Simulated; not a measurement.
Ca4Sb2O (started from an entry of an open crystallographic database) at its r2SCAN geometry, run at 3 levels of theory. Non-magnetic throughout; all numbers are computed.

The PBE+SOC input:
```yaml
crystal:
  lattice:
    - [-2.3422828959, 2.3422828959, 8.1453109844]
    - [2.3422828959, -2.3422828959, 8.1453109844]
    - [2.3422828959, 2.3422828959, -8.1453109844]
  atoms:
    - { symbol: Ca, position: [0.5, 0.0, 0.5] }
    - { symbol: Ca, position: [0.0, 0.5, 0.5] }
    - { symbol: Ca, position: [0.3348396072, 0.3348396072, 0.0] }
    - { symbol: Ca, position: [0.6651603928, 0.6651603928, 0.0] }
    - { symbol: Sb, position: [0.1391458781, 0.1391458781, 0.0] }
    - { symbol: Sb, position: [0.8608541219, 0.8608541219, 0.0] }
    - { symbol: O, position: [0.5, 0.5, 0.0] }
kpoints:
  mp_grid: { grid: [8, 8, 8] }
  band_path:
    path:
      - [0.0, 0.0, 0.0]
      - [0.0, 0.0, 0.5]
      - [0.25, 0.25, 0.25]
      - [0.0, 0.5, 0.0]
      - [0.5, 0.5, -0.5]
      - [0.2706729932, 0.7293270068, -0.2706729932]
      - [-0.2706729932, 0.2706729932, 0.2706729932]
      - [-0.0413459865, 0.0413459865, 0.5]
      - [0.5, 0.5, -0.0413459865]
      - [0.3, 0.3, -0.3]
    npoints: 1
hamiltonian:
  xc: pbe
scf:
  occupations: { method: fermi_dirac, width: 0.02 }
  n_extra_bands: 10
magnetization:
  noncollinear: true
  spin_orbit: true
output:
  forces: true
  stress: true
  eigenvalues: true
  write_density: true
  write_potential: true
  elf: true
  volumetric_format: npy
```

Main results, then, where recorded, the levels near the gap in eV from the Fermi energy (columns number the bands from 0), one row a point of the path (Γ, X, P, N, M, S, S₀, R, G, Γ–M (0.60)):
```
Crystal: 7 atoms, lattice volume = 178.750 Å³
Symmetry: 16 space group operations + 16 with time reversal
Magnetic group: BNS 139.532 (UNI 1192)
```
```
Basis set: ecut = 420 eV, 3515 PW (Γ), FFT grids on a1−a2, a2, a1+a3
k-points: 59 of 512
SCF converged after 10 iterations
Free energy (F): -20817.794440 eV
Fermi energy:    8.660607 eV
--- Forces (eV/Å), atoms counted from 1 ---
  atom   1  Ca      0.00000      0.00000      0.00000
  atom   2  Ca      0.00000      0.00000      0.00000
  atom   3  Ca      0.00000      0.00000    -0.02162
  atom   4  Ca      0.00000      0.00000      0.02162
  atom   5  Sb      0.00000      0.00000      0.05981
  atom   6  Sb      0.00000      0.00000    -0.05981
  atom   7  O       0.00000      0.00000      0.00000
--- Stress (GPa, compression-positive) ---
        0.654072       0.000000       0.000000
        0.000000       0.654072       0.000000
        0.000000       0.000000       0.633154
  P = ⅓ Tr σ = 0.6471 GPa (6.471 kbar)
```
```tsv
band_66	band_67	band_68	band_69	band_70	band_71	band_72	band_73	band_74	band_75	band_76	band_77	band_78	band_79	band_80	band_81
-1.522	-1.522	-1.224	-1.224	-0.938	-0.938	-0.383	-0.383	-0.366	-0.366	0.790	0.790	0.953	0.953	1.127	1.127
-2.584	-2.584	-2.342	-2.342	-2.069	-2.069	-1.862	-1.862	-1.562	-1.562	0.854	0.854	1.218	1.218	1.960	1.960
-2.662	-2.662	-2.257	-2.257	-2.068	-2.068	-1.874	-1.874	-1.603	-1.603	1.024	1.024	1.030	1.030	1.945	1.945
-2.881	-2.881	-2.147	-2.147	-1.625	-1.625	-1.402	-1.402	-1.236	-1.236	1.452	1.452	1.778	1.778	2.021	2.021
-2.144	-2.144	-1.383	-1.383	-1.108	-1.108	-0.989	-0.989	-0.661	-0.661	0.362	0.362	0.837	0.837	1.328	1.328
-2.803	-2.803	-2.234	-2.234	-1.566	-1.566	-1.382	-1.382	-1.226	-1.226	1.356	1.356	1.826	1.826	1.879	1.879
-2.803	-2.803	-2.234	-2.234	-1.566	-1.566	-1.382	-1.382	-1.226	-1.226	1.356	1.356	1.826	1.826	1.879	1.879
-2.593	-2.593	-2.388	-2.388	-2.048	-2.048	-1.844	-1.844	-1.560	-1.560	0.872	0.872	1.257	1.257	1.994	1.994
-2.593	-2.593	-2.388	-2.388	-2.048	-2.048	-1.844	-1.844	-1.560	-1.560	0.872	0.872	1.257	1.257	1.994	1.994
-1.582	-1.582	-1.442	-1.442	-1.158	-1.158	-0.847	-0.847	-0.556	-0.556	0.446	0.446	0.948	0.948	1.313	1.313
```

PBE+SOC gives an indirect gap of 0.73 eV, from Γ to M; the least direct gap is 1.00 eV at Γ–M (0.60 of the way from Γ).

Question: In the first input these blocks are replaced (the band path and keys that only write files left aside):
```yaml
kpoints:
  mp_grid: { grid: [4, 4, 4] }
hamiltonian:
  xc: hse06
scf:
  occupations: { method: fixed }
  n_extra_bands: 5
```
(magnetization left out)
What comes out?

Answer:
```
Basis set: ecut = 420 eV, 3515 PW (Γ), FFT grids on a1+a3, a2+a3, a3
k-points: 13 of 64
Exchange kernel: α = 0.2500, screened, ω = 0.2079 Å⁻¹, Wigner–Seitz truncation, v(0) = 1044.8448 eV·Å³, q-mesh 4×4×4
hybrid outer 1: dexx = +4.038e-2 eV, tail = 8.84e-5 eV
hybrid outer 2: dexx = +3.036e-6 eV, tail = 1.48e-8 eV, Δε = 3.22e-3 eV, ΔF = 6.94e-3 eV/Å
hybrid SCF converged: 2 outer / 14 inner (+4 warm-up)
Free energy (F): -20824.806542 eV
Fermi energy:    7.773314 eV
--- Forces (eV/Å), atoms counted from 1 ---
  atom   1  Ca      0.00000      0.00000      0.00000
  atom   2  Ca      0.00000      0.00000      0.00000
  atom   3  Ca      0.00000      0.00000    -0.01715
  atom   4  Ca      0.00000      0.00000      0.01715
  atom   5  Sb      0.00000      0.00000      0.00665
  atom   6  Sb      0.00000      0.00000    -0.00665
  atom   7  O       0.00000      0.00000      0.00000
--- Stress (GPa, compression-positive) ---
        0.166478       0.000000       0.000000
        0.000000       0.166478       0.000000
        0.000000       0.000000       0.144349
  P = ⅓ Tr σ = 0.1591 GPa (1.591 kbar)
```
```tsv
band_33	band_34	band_35	band_36	band_37	band_38	band_39	band_40
-0.864	-0.864	-0.016	0.000	0.000	2.036	2.247	2.426
-2.209	-2.000	-1.626	-1.617	-1.103	2.110	2.550	3.173
-2.379	-1.774	-1.774	-1.584	-1.142	2.315	2.315	3.246
-2.588	-1.741	-1.069	-0.888	-0.755	2.823	3.302	3.316
-1.707	-0.678	-0.678	-0.340	-0.340	1.575	2.090	2.859
-2.471	-1.850	-0.985	-0.874	-0.763	2.699	3.136	3.351
-2.471	-1.850	-0.985	-0.874	-0.763	2.699	3.136	3.351
-2.216	-2.057	-1.615	-1.577	-1.102	2.131	2.595	3.191
-2.216	-2.057	-1.615	-1.577	-1.102	2.131	2.595	3.191
-1.000	-0.765	-0.765	-0.203	-0.203	1.667	2.212	2.804
```
HSE06 gives an indirect gap of 1.57 eV, from Γ to M; the least direct gap is 1.87 eV at Γ–M (0.50 of the way from Γ). The mean stress, +0.2 GPa, is small, and the program warns that its thresholds are loose for a hybrid's stress.

Question: Another run on the same cell gave
```
Basis set: ecut = 420 eV, 3515 PW (Γ), FFT grids on a1+a3, a2+a3, a3
k-points: 13 of 64
hybrid outer 1: dexx = +5.689e-2 eV, tail = 1.64e-4 eV
hybrid outer 2: dexx = +1.487e-5 eV, tail = 4.48e-8 eV, Δε = 4.87e-3 eV, ΔF = 6.97e-3 eV/Å
hybrid SCF converged: 2 outer / 14 inner (+4 warm-up)
Free energy (F): -20824.269565 eV
Fermi energy:    7.452469 eV
--- Forces (eV/Å), atoms counted from 1 ---
  atom   1  Ca      0.00000      0.00000      0.00000
  atom   2  Ca      0.00000      0.00000      0.00000
  atom   3  Ca      0.00000      0.00000    -0.01461
  atom   4  Ca      0.00000      0.00000      0.01461
  atom   5  Sb      0.00000      0.00000      0.00630
  atom   6  Sb      0.00000      0.00000    -0.00630
  atom   7  O       0.00000      0.00000      0.00000
--- Stress (GPa, compression-positive) ---
        0.131018       0.000000       0.000000
        0.000000       0.131018       0.000000
        0.000000       0.000000       0.103281
  P = ⅓ Tr σ = 0.1218 GPa (1.218 kbar)
```
```tsv
band_33	band_34	band_35	band_36	band_37	band_38	band_39	band_40
-0.899	-0.899	-0.005	0.000	0.000	2.681	2.897	3.079
-2.287	-2.065	-1.680	-1.670	-1.143	2.761	3.212	3.822
-2.460	-1.833	-1.833	-1.637	-1.183	2.971	2.971	3.898
-2.670	-1.802	-1.111	-0.925	-0.789	3.488	3.973	3.983
-1.768	-0.706	-0.706	-0.355	-0.355	2.211	2.737	3.534
-2.550	-1.914	-1.025	-0.911	-0.798	3.358	3.786	4.031
-2.550	-1.914	-1.025	-0.911	-0.798	3.358	3.786	4.031
-2.294	-2.124	-1.669	-1.629	-1.143	2.782	3.258	3.841
-2.294	-2.124	-1.669	-1.629	-1.143	2.782	3.258	3.841
-1.031	-0.797	-0.797	-0.212	-0.212	2.305	2.862	3.464
```
Which level of theory and mesh gave it?

Answer: It is PBE0, judged by the exchange loop and the size of the gap (a near hybrid could fit too), on 4×4×4; the blocks that differ from the first input, but for the band path:
```yaml
kpoints:
  mp_grid: { grid: [4, 4, 4] }
hamiltonian:
  xc: pbe0
scf:
  occupations: { method: fixed }
  n_extra_bands: 5
```
(magnetization left out)
With PBE0 the valence top lies at Γ and the conduction bottom at M, 2.21 eV higher; the smallest vertical gap, at Γ–M (0.50 of the way from Γ), is 2.52 eV. The mean stress, +0.1 GPa, is small, and the program warns that its thresholds are loose for a hybrid's stress.

Small level splittings and stresses of the hybrids carry the error of their coarser meshes.

Totals of different functionals, or with and without spin-orbit coupling, can't be compared.

Only the levels marked +SOC include spin-orbit coupling.

Timing: 6 timed runs behind this (inputs of 7 atoms) needed 17 to 83 s of wall time each (median 58 s), on 2 threads of AMD EPYC 7R13 (Zen 3), plus one NVIDIA H100 GPU for 3 of the runs. Among them: PBE band structure, 17 s on 2 threads; PBE relaxation, 39 s on 2 threads; r2SCAN relaxation, 77 s on 2 threads; HSE06 single point, 78 s on one NVIDIA H100 GPU, with 2 threads; PBE0 single point, 83 s on one NVIDIA H100 GPU, with 2 threads. The times give a sense of scale, and aren't a controlled comparison. The hosts were shared, and the program was a development build.
